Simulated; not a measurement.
The system is TiSeS.

```
Se Ti S
1.0
     3.48827    0.00000    0.00000
    -1.74413    3.02093    0.00000
     0.00000    0.00000    6.18189
Se Ti S
1 1 1
Direct
  0.66667 0.33333 0.24321
  0.33333 0.66667 0.98598
  0.00000 0.00000 0.77081
```

The cell comes from a database or a generator and needn't be the stable form of this composition.

```yaml
Program: an electronic-structure code
Task: single point
Functional: PBEsol
Potentials_or_basis: all-electron LAPW, scalar-relativistic
Cutoff: 266 eV (chosen from the basis error)
Basis_error_allowed: 0.001 eV/atom
k_mesh: 9 × 9 × 5
Occupations: fermi-dirac, width 0.05 eV
Spin: no spin polarisation
```

On this cell: pressure -2.8 GPa; largest force 0.153 eV/Å; band gap on the k mesh none (metal or under the smearing width).

The same run follows on a disturbed copy (atoms moved at random, drawn with an rms of 0.05 Å):

```
Se Ti S
1.0
     3.48827    0.00000    0.00000
    -1.74413    3.02093    0.00000
     0.00000    0.00000    6.18189
Se Ti S
1 1 1
Direct
  0.66713 0.32169 0.24396
  0.32515 0.65687 0.99346
  0.01383 0.02434 0.77110
```

Q: What does the disturbed cell give?

A: The energy (extrapolated to zero smearing) moves by +14.3 meV/atom; pressure -2.5 GPa; largest force 0.642 eV/Å; band gap on the k mesh none (metal or under the smearing width).

Forces on the atoms (eV/Å):
```
Se  -0.081  0.239  0.309
Ti   0.066  0.211 -0.603
S    0.015 -0.450  0.294
```

Stress tensor (GPa, compression positive):
```
-3.98  0.11 -0.36
 0.11 -2.78  2.39
-0.36  2.39 -0.75
```

Caveats: this functional lacks dispersion, which binds the layers, so the pressure and a relaxed spacing across them are unreliable (some runs).

Timing: of two timed runs behind this (PBEsol single point; inputs of 3 atoms), the shorter needed 6.6 s of wall time and the longer 27 s, on 2 threads of AMD EPYC 9R45 (Zen 5). Launch command: `dft run input.yaml --threads 2 --pin off --max-ram 8192MiB --backend cpu --events-out ev --progress --plain --runs-dir out`. The hosts were shared, and the program was a development build.
